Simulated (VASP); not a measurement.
# LiHF2 (P-1) in VASP: a series of runs

The runs below take LiHF2 through single point, with PBEsol.

All numbers are computed with VASP 6.6.1; they aren't measurements. Logs are shortened: lines on timing, memory, paths and dates and some standing lists are left out, and cuts for length are marked.

## 1. The cell of the first run

The typed cell holds 4 atoms: a = 4.815 Å, b = 4.559 Å, c = 4.688 Å, α = 36.97°, β = 35.94°, γ = 36.39°.

The cell comes from a database or a generator and needn't be the stable form of this composition.

## 2. Single point, PBEsol (strain +0.0937 x Voigt [0, 0, 0, 0, 1, 0], atoms carried along)

INCAR

```
SYSTEM = LiHF2
PREC     = Accurate       ! precision mode
ENCUT    = 520            ! plane-wave cutoff, eV
EDIFF    = 1E-6           ! SCF threshold, eV
ISMEAR   = 0              ! smearing method
SIGMA    = 0.05           ! smearing width, eV
LREAL    = .FALSE.        ! projectors in reciprocal space
LASPH    = .TRUE.         ! aspherical terms in the spheres
NELM     = 100            ! most SCF steps
ALGO     = Fast           ! electronic algorithm
ISIF     = 2              ! what is computed and relaxed
LWAVE    = .FALSE.        ! write WAVECAR
LCHARG   = .FALSE.        ! write CHGCAR
GGA      = PS             ! functional
NBANDS   = 17             ! bands
```

KPOINTS

```
Automatic mesh
0
G
  9 9 9
  0 0 0
```

POSCAR

```
LiHF2
1.0
    1.6715629541      0.8469633691      4.4354169052
   -1.2624042207      0.8469633691      4.2979605430
    0.2045793667     -1.6939267382      4.3666887241
Li H F
1 1 2
Direct
    0.0000000000      0.0000000000      0.0000000000
    0.5000000000      0.5000000000      0.5000000000
    0.4133018800      0.4133018800      0.4133018800
    0.5866981200      0.5866981200      0.5866981200
```

Potentials or basis: VASP PAW PBE potentials, release 64 (Li_sv, H, F).

Run with:

```
$ cat potpaw_PBE.64/Li_sv/POTCAR potpaw_PBE.64/H/POTCAR potpaw_PBE.64/F/POTCAR > POTCAR
$ mpirun -np 1 vasp_std > vasp.out
```

OUTCAR:

```text
SYSTEM = LiHF2
   PREC = Accurate
   ENCUT = 520
   EDIFF = 1E-6
   ISMEAR = 0
   LREAL = .FALSE.
   LASPH = .TRUE.
   NELM = 100
   ISIF = 2
   GGA = PS

 ion  position               nearest neighbor table
   1  0.000  0.000  0.000-   4 1.92   3 1.92   3 1.99   4 1.99   3 2.06   4 2.06
   2  0.500  0.500  0.500-   3 1.14   4 1.14
   3  0.413  0.413  0.413-   2 1.14   1 1.92   1 1.99   1 2.06
   4  0.587  0.587  0.587-   2 1.14   1 1.92   1 1.99   1 2.06

  LATTYP: Found a triclinic cell.
 ALAT       =     2.9347720433
 B/A-ratio  =     1.0000000000
 C/A-ratio  =     1.5534050792
 COS(alpha) =     0.0445094646
 COS(beta)  =     0.2771875556
 COS(gamma) =     0.4991773555

  Lattice vectors:

 A1 = (   1.4669835874,  -2.5408901073,   0.0687281811)
 A2 = (  -1.4669835874,  -2.5408901073,  -0.0687281811)
 A3 = (   1.2624042207,  -0.8469633691,  -4.2979605430)

Analysis of symmetry for initial positions (statically):
=====================================================================
 Subroutine PRICEL returns:
 Original cell was already a primitive cell.

 Routine SETGRP: Setting up the symmetry group for a
 triclinic supercell.

 Subroutine GETGRP returns: Found  2 space group operations
 (whereof  2 operations were pure point group operations)
 out of a pool of  2 trial point group operations.

The static configuration has the point symmetry S_2 .

Analysis of symmetry for dynamics (positions and initial velocities):
=====================================================================
 Subroutine PRICEL returns:
 Original cell was already a primitive cell.

 Routine SETGRP: Setting up the symmetry group for a
 triclinic supercell.

 Subroutine GETGRP returns: Found  2 space group operations
 (whereof  2 operations were pure point group operations)
 out of a pool of  2 trial point group operations.

The dynamic configuration has the point symmetry S_2 .

 Subroutine INISYM returns: Found  2 space group operations
 (whereof  2 operations are pure point group operations),
 and found     1 'primitive' translations

----------------------------------------------------------------------------------------

                                     Primitive cell

  volume of cell :      32.4817

  direct lattice vectors                    reciprocal lattice vectors
     1.671562954  0.846963369  4.435416905     0.338001011  0.196781434  0.060500145
    -1.262404221  0.846963369  4.297960543    -0.345169380  0.196781434  0.092506678
     0.204579367 -1.693926738  4.366688724    -0.003584185 -0.393562869  0.076503411

  length of vectors
     4.815017423  4.558889798  4.688199113     0.395762408  0.407948918  0.400945570

  position of ions in fractional coordinates (direct lattice)
     0.000000000  0.000000000  0.000000000
     0.500000000  0.500000000  0.500000000
     0.413301880  0.413301880  0.413301880
     0.586698120  0.586698120  0.586698120

  ion indices of the primitive-cell ions
   primitive index   ion index
                 1           1
                 2           2
                 3           3
                 4           4

----------------------------------------------------------------------------------------

 KPOINTS: Automatic mesh

Automatic generation of k-mesh.
 Grid dimensions read from file:
 generate k-points for:    9    9    9

 Generating k-lattice:

  Cartesian coordinates                     Fractional coordinates (reciprocal lattice)
     0.037555668  0.021864604  0.006722238     0.111111111  0.000000000  0.000000000
    -0.038352153  0.021864604  0.010278520    -0.000000000  0.111111111 -0.000000000
    -0.000398243 -0.043729208  0.008500379     0.000000000  0.000000000  0.111111111

  Length of vectors
     0.043973601  0.045327658  0.044549508

  Shift w.r.t. Gamma in fractional coordinates (k-lattice)
     0.000000000  0.000000000  0.000000000

 Subroutine IBZKPT returns following result:
 ===========================================

 Found    365 irreducible k-points:

 Following reciprocal coordinates:
            Coordinates               Weight
  0.000000  0.000000  0.000000      1.000000
  0.111111  0.000000  0.000000      2.000000
  0.222222 -0.000000 -0.000000      2.000000
  0.333333 -0.000000  0.000000      2.000000
  0.444444 -0.000000 -0.000000      2.000000
 -0.000000  0.111111  0.000000      2.000000
[... 16 lines left out ...]
 -0.111111  0.222222  0.000000      2.000000
  0.000000  0.333333  0.000000      2.000000
 [... further k-points ...]
   k-points           NKPTS =    365   k-points in BZ     NKDIM =    365   number of bands    NBANDS=     17
   number of dos      NEDOS =    301   number of ions     NIONS =      4
   total plane-waves  NPLWV =  46656
   dimension x,y,z NGX =    36 NGY =   36 NGZ =   36
   dimension x,y,z NGXF=    72 NGYF=   72 NGZF=   72
   ions per type =               1   1   2
   NGX,Y,Z   is equivalent  to a cutoff of  12.43, 13.13, 12.77 a.u.
   NGXF,Y,Z  is equivalent  to a cutoff of  24.86, 26.26, 25.53 a.u.
 SYSTEM =  LiHF2
   PREC   = accura    normal or accurate (medium, high low for compatibility)
   ISTART =      0    job   : 0-new  1-cont  2-samecut
   ICHARG =      2    charge: 1-file 2-atom 10-const
   ISPIN  =      1    spin polarized calculation?
   LNONCOLLINEAR =      F non collinear calculations
   LSORBIT =      F    spin-orbit coupling
   LASPH  =      T    aspherical Exc in radial PAW
   ENCUT  =  520.0 eV  38.22 Ry    6.18 a.u.   8.95  8.48  8.72*2*pi/ulx,y,z
   NELM   =    100;   NELMIN=  2; NELMDL= -5     # of ELM steps
   EDIFF  = 0.1E-05   stopping-criterion for ELM
   LREAL  =      F    real-space projection
   EDIFFG = 0.1E-04   stopping-criterion for IOM
   NSW    =      0    number of steps for IOM
   IBRION =     -1    ionic relax: 0-MD 1-quasi-New 2-CG
   NFREE  =      0    steps in history (QN), initial steepest desc. (CG)
   ISIF   =      2    stress and relaxation
   ISYM   =      2    0-nonsym 1-usesym 2-fastsym
   POTIM  = 0.5000    time-step for ionic-motion
   TEBEG  =    0.0;   TEEND  =   0.0 temperature during run
   PSTRESS=    0.0 pullay stress
   NELECT =      18.0000    total number of electrons
   NUPDOWN=      -1.0000    fix difference up-down
   EMIN   =  10.00;   EMAX   =-10.00  energy-range for DOS
   EFERMI =   0.00;   METHOD = LEGACY
   ISMEAR =     0;   SIGMA  =   0.05  broadening in eV -4-tet -1-fermi 0-gaus
   EFERMI_NEDOS =   21; number of points for ismear=-14 and -15
   IALGO  =     68    algorithm
   IMIX   =      4    mixing-type and parameters
     AMIX     =   0.40;   BMIX     =  1.00
     AMIX_MAG =   1.60;   BMIX_MAG =  1.00
  volume/ion in A,a.u.               =       8.12        54.80
  Fermi-wavevector in a.u.,A,eV,Ry     =   1.344681  2.541079 24.601610  1.808167
  Thomas-Fermi vector in A             =   2.472655
   LORBIT       =      0    0 simple, 1 ext, 2 COOP (PROOUT), +10 PAW based schemes
   GGA     = PS    functional components
   LHFCALC =     F    Hartree Fock is set to
   AEXX    =    0.0000 exact exchange contribution
   IVDW    =     0    specifies the selected vdW correction
   LEPSILON=     F    determine dielectric tensor
   LRPA    =     F    only Hartree local field effects (RPA)
 non-spin polarized calculation
 RMM-DIIS sequential band-by-band and
 Gauss-broadening in eV      SIGMA  =   0.05
  energy-cutoff  :      520.00
  volume of cell :       32.48
 maximum number of plane-waves:       895
   NGX = 17   NGY = 17   NGZ = 17

 number of electron      17.9999997 magnetization

 Free energy of the ion-electron system (eV)
  ---------------------------------------------------
  ext. energy  EPLUGINS =         0.00000000
  ---------------------------------------------------
  free energy    TOTEN  =       -18.57013006 eV

  energy without entropy =      -18.57013006  energy(sigma->0) =      -18.57013006

 E-fermi :  -2.3115     XC(G=0):  -9.4619

 val. band max:       -2.5717147217   @ k =   0.4444   0.4444   0.4444
 cond. band min:       5.6109879243   @ k =   0.0000   0.0000   0.0000
 fundamental gap:      8.1827026459
 Fermi energy:        -2.3114944391

 k-point     1 :       0.0000    0.0000    0.0000
  band No.  band energies     occupation
      1     -42.4705      2.00000
      2     -23.7063      2.00000
      3     -22.2025      2.00000
      4      -8.4553      2.00000
      5      -3.1899      2.00000
      6      -2.9887      2.00000
[... 9 lines left out ...]
     16      21.1716      0.00000
     17      21.5769      0.00000

 k-point     2 :       0.1111    0.0000    0.0000
  band No.  band energies     occupation
      1     -42.4664      2.00000
      2     -23.6725      2.00000
      3     -22.1813      2.00000
      4      -8.4043      2.00000
      5      -3.5084      2.00000
      6      -3.0768      2.00000
[... 9 lines left out ...]
     16      19.2486      0.00000
     17      21.5024      0.00000

 k-point     3 :       0.2222   -0.0000   -0.0000
  band No.  band energies     occupation
      1     -42.4561      2.00000
      2     -23.5847      2.00000
      3     -22.1274      2.00000
      4      -8.2719      2.00000
      5      -4.1750      2.00000
      6      -3.4537      2.00000
[... 9 lines left out ...]
     16      17.7258      0.00000
     17      21.2775      0.00000

 k-point     4 :       0.3333   -0.0000    0.0000
  band No.  band energies     occupation
      1     -42.4444      2.00000
      2     -23.4811      2.00000
      3     -22.0673      2.00000
      4      -8.1158      2.00000
      5      -4.8075      2.00000
      6      -3.9279      2.00000
[... 9 lines left out ...]
     16      17.3304      0.00000
     17      19.7917      0.00000
[... 343 lines left out ...]
      1     -42.4406      2.00000
      2     -23.3994      2.00000
      3     -22.0759      2.00000
      4      -7.9969      2.00000
      5      -4.6069      2.00000
      6      -4.3462      2.00000
[... 9 lines left out ...]
     16      16.8023      0.00000
     17      21.6958      0.00000

 k-point    23 :      -0.1111    0.2222    0.0000
  band No.  band energies     occupation
      1     -42.4495      2.00000
      2     -23.4880      2.00000
      3     -22.1114      2.00000
      4      -8.1381      2.00000
      5      -4.3392      2.00000
      6      -3.9848      2.00000
[... 9 lines left out ...]
     16      17.3463      0.00000
     17      21.7876      0.00000

 k-point    24 :       0.0000    0.3333    0.0000
  band No.  band energies     occupation
      1     -42.4465      2.00000
      2     -23.4254      2.00000
      3     -22.1231      2.00000
      4      -8.0316      2.00000
      5      -4.7456      2.00000
      6      -3.8656      2.00000
[... 9 lines left out ...]
     16      17.4932      0.00000
     17      20.9959      0.00000

 [... further k-points ...]

------------------------ aborting loop because EDIFF is reached ----------------------------------------

  FORCE on cell =-STRESS in cart. coord.  units (eV):
  Direction    XX          YY          ZZ          XY          YZ          ZX
  --------------------------------------------------------------------------------------
  -------------------------------------------------------------------------------------
  Total        0.4010947      0.3460886      0.6457738      0.0475382     -0.0243205     -0.4843886
  in kB       19.7841970     17.0709916     31.8531156      2.3448455     -1.1996214    -23.8927092
  external PRESSURE =      22.9027681 kB  Pullay stress =       0.0000000 kB

 VOLUME and BASIS-vectors are now :
 -----------------------------------------------------------------------------
  energy-cutoff  :      520.00
  volume of cell :       32.48
      direct lattice vectors                 reciprocal lattice vectors
     1.671562954  0.846963369  4.435416905     0.338001011  0.196781434  0.060500145
    -1.262404221  0.846963369  4.297960543    -0.345169380  0.196781434  0.092506678
     0.204579367 -1.693926738  4.366688724    -0.003584185 -0.393562869  0.076503411

 POSITION                                       TOTAL-FORCE (eV/Angst)
 -----------------------------------------------------------------------------------
      0.00000      0.00000      0.00000         0.000000     -0.000000     -0.000000
      0.30687      0.00000      6.55003         0.000000     -0.000000     -0.000000
      0.25366      0.00000      5.41428        -0.200714     -0.008137     -0.039907
      0.36008      0.00000      7.68578         0.200714      0.008137      0.039907
 -----------------------------------------------------------------------------------
    total drift:                                0.000000     -0.000000      0.000000

  FREE ENERGIE OF THE ION-ELECTRON SYSTEM (eV)
  ---------------------------------------------------
  free  energy   TOTEN  =       -18.5701300630 eV

  energy  without entropy=      -18.5701300630  energy(sigma->0) =      -18.57013006
```

It took 3.1 min on 1 thread of Intel Xeon 6975P-C (Granite Rapids), shared host; peak memory 0.33 GiB.

What came out:

* Free energy: -18.5701 eV
* Largest force: 0.205 eV/Å
* Band gap on the k mesh: 8.18 eV, indirect (least direct gap 8.48 eV)

Forces in eV/Å, atoms in the order of the input:
```
Li   0.000  0.000  0.000
H    0.000  0.000  0.000
F   -0.201 -0.008 -0.040
F    0.201  0.008  0.040
```

Caveat: the cutoff is under 1.25 times the usual one of these potentials, so pressure, stress and relaxed cells hold a basis-set (Pulay) error; the PAW data sets were made with another functional, which shifts forces and pressure a little; an odd mesh through Γ misses points on the zone boundary, where band edges often lie.

## 3. Single point, PBEsol (strain -0.1500 x Voigt [0, 0, 0, 0, 1, 0], atoms carried along)

INCAR

```
PREC = Accurate
ENCUT = 520
EDIFF = 1E-7
ISMEAR = 0
SIGMA = 0.05
LREAL = False
LASPH = True
NELM = 100
ALGO = Fast
ISIF = 2
LWAVE = False
LCHARG = False
GGA = PS
NBANDS = 17
```

KPOINTS

```
regular mesh
0
Gamma
  9 9 9
```

POSCAR

```
LiHF2
1.0
    1.1394819331      0.8469633691      4.2566649550
   -1.7944852417      0.8469633691      4.4767124932
   -0.3275016543     -1.6939267382      4.3666887241
Li H F
1 1 2
Direct
    0.0000000000      0.0000000000      0.0000000000
    0.5000000000      0.5000000000      0.5000000000
    0.4133018800      0.4133018800      0.4133018800
    0.5866981200      0.5866981200      0.5866981200
```

Potentials or basis: VASP PAW PBE potentials, release 64 (Li_sv, H, F).

Run with:

```
$ cat potpaw_PBE.64/Li_sv/POTCAR potpaw_PBE.64/H/POTCAR potpaw_PBE.64/F/POTCAR > POTCAR
$ mpirun -np 1 vasp_std > vasp.out
```

It took 3.7 min on 1 thread of Intel Xeon 6975P-C (Granite Rapids), shared host; peak memory 0.33 GiB.

The run converged. Its results:

| Property | Result |
| --- | --- |
| Free energy | -18.5313 eV |
| Largest force | 0.348 eV/Å |
| Band gap on the k mesh | 8.14 eV, indirect (least direct gap 8.47 eV) |

Forces in eV/Å, atoms in the order of the input:
```
Li   0.000  0.000  0.000
H    0.000  0.000  0.000
F    0.332 -0.021  0.105
F   -0.332  0.021 -0.105
```

Levels at points of the mesh, in eV from the valence-band top:
```
           k point  band 7  band 8  band 9  band 10  band 11  band 12
(0.00, 0.00, 0.00)   -0.40   -0.34   -0.32     8.14    12.91    16.97
```

Caveat: the cutoff is under 1.25 times the usual one of these potentials, so pressure, stress and relaxed cells hold a basis-set (Pulay) error; the PAW data sets were made with another functional, which shifts forces and pressure a little; an odd mesh through Γ misses points on the zone boundary, where band edges often lie.

## 4. Single point, PBEsol (strain +0.1125 x Voigt [0, 0, 0, 0, 1, 0], atoms carried along)

INCAR

```
  PREC = Accurate
  ENCUT = 520
  EDIFF = 1E-6
  ISMEAR = 0
  SIGMA = 0.05
  LREAL = False
  LASPH = True
  NELM = 100
  ALGO = Fast
  ISIF = 2
  LWAVE = False
  LCHARG = False
  GGA = PS
  NBANDS = 17
```

KPOINTS

```
Automatic mesh
0
Gamma
  9 9 9
```

POSCAR

```
LiHF2
1.0
    1.7126098281      0.8469633691      4.4492065509
   -1.2213573467      0.8469633691      4.2841708973
    0.2456262407     -1.6939267382      4.3666887241
Li H F
1 1 2
Direct
    0.0000000000      0.0000000000      0.0000000000
    0.5000000000      0.5000000000      0.5000000000
    0.4133018800      0.4133018800      0.4133018800
    0.5866981200      0.5866981200      0.5866981200
```

Run with:

```
$ cat potpaw_PBE.64/Li_sv/POTCAR potpaw_PBE.64/H/POTCAR potpaw_PBE.64/F/POTCAR > POTCAR
$ mpirun -np 1 vasp_std > vasp.out
```

Run time: 3.1 min. Hardware: 1 thread of Intel Xeon 6975P-C (Granite Rapids), shared host; peak memory 0.32 GiB.

Results (log left out):

- Free energy: -18.5594 eV
- Largest force: 0.243 eV/Å
- Band gap on the k mesh: 8.17 eV, indirect (least direct gap 8.48 eV)

Forces in eV/Å, atoms in the order of the input:
```
Li   0.000  0.000  0.000
H    0.000  0.000  0.000
F   -0.243 -0.012  0.001
F    0.243  0.012 -0.001
```

Levels at points of the mesh, in eV from the valence-band top:
```csv
k point,band 5,band 6,band 7,band 8,band 9,band 10,band 11,band 12,band 13,band 14
"(0.00, 0.00, 0.00)",-0.66,-0.43,-0.35,-0.34,-0.31,8.17,12.93,16.99,18.48,19.77
```

Caveat: the cutoff is under 1.25 times the usual one of these potentials, so pressure, stress and relaxed cells hold a basis-set (Pulay) error; the PAW data sets were made with another functional, which shifts forces and pressure a little; an odd mesh through Γ misses points on the zone boundary, where band edges often lie.

## 5. Overview

```tsv
cell	further INCAR settings	gap on the mesh (eV)	largest force (eV/Å)
strain +0.0937 x Voigt [0, 0, 0, 0, 1, 0], atoms carried along	ALGO = Fast; EDIFF = 1e-06; NBANDS = 17	8.18	0.20
strain -0.1500 x Voigt [0, 0, 0, 0, 1, 0], atoms carried along	ALGO = Fast; EDIFF = 1e-07; NBANDS = 17	8.14	0.35
strain +0.1125 x Voigt [0, 0, 0, 0, 1, 0], atoms carried along	ALGO = Fast; EDIFF = 1e-06; NBANDS = 17	8.17	0.24
```

Alike in all rows: task single point; level PBEsol; potentials or basis VASP PAW PBE potentials, release 64 (Li_sv, H, F); no spin polarisation; k mesh 9 × 9 × 9; cutoff (eV) 520; smearing gaussian 0.05 eV.

Caveats: the cutoff is under 1.25 times the usual one of these potentials, so pressure, stress and relaxed cells hold a basis-set (Pulay) error; the PAW data sets were made with another functional, which shifts forces and pressure a little; an odd mesh through Γ misses points on the zone boundary, where band edges often lie.

Total energies depend on the potentials used, so only differences within one code and one set of settings carry meaning.
